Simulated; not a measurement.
## SnPt₃: hydrostatic pressure series

Computed with an electronic-structure code, DFT PBEsol, scalar-relativistic, plane waves, PAW. (420 eV cutoff, 10×10×10 k-mesh, Gaussian smearing of 0.10 eV, no spin polarisation)

Reference structure (relaxed):

```yaml
crystal:
  lattice:
    - [4.00638, 0.00000, 0.00000]
    - [0.00000, 4.00638, 0.00000]
    - [0.00000, 0.00000, 4.00638]
  atoms:
    - { symbol: Sn, position: [0.00000, 0.00000, 0.00000] }
    - { symbol: Pt, position: [0.00000, 0.50000, 0.50000] }
    - { symbol: Pt, position: [0.50000, 0.00000, 0.50000] }
    - { symbol: Pt, position: [0.50000, 0.50000, 0.00000] }
```

Cell and atoms are relaxed at each pressure within the symmetry of the start, at zero temperature, so transitions that lower the symmetry aren't seen. The k-mesh given is that at zero pressure and may differ at others. a, b and c are the lengths of the cell vectors above.

Spin–orbit coupling is left out, which can shift energies with elements as heavy as these.

```
P (GPa) V (Å³/atom) V/V0  a (Å) b (Å) c (Å)
     -3        16.29  1.014  4.024  4.024  4.024
      0        16.08  1.000  4.006  4.006  4.006
      3        15.87  0.987  3.989  3.989  3.989
      8        15.57  0.968  3.964  3.964  3.964
     15        15.20  0.945  3.932  3.932  3.932
     30        14.54  0.905  3.875  3.875  3.875
     60        13.59  0.846  3.788  3.788  3.788
```

(1) What bulk modulus and pressure derivative fit these points?

Results:

(1) A third-order Birch–Murnaghan fit gives B0 = 230 GPa and B0' = 5.2.

Timing: 7 of the runs behind this (inputs of 4 atoms) took 29 to 69 s of wall time each (median 38 s), on one thread of Arm Neoverse V2 or Intel Xeon at 2.5 GHz (Skylake/Cascade Lake). Among them: PBEsol cell relaxation, 69 s. Launch command: `dft run input.yaml --threads 1 --pin off --max-ram 2560MiB --backend cpu --events-out ev --progress --plain --runs-dir out`. The hosts were shared, and the program was a development build.
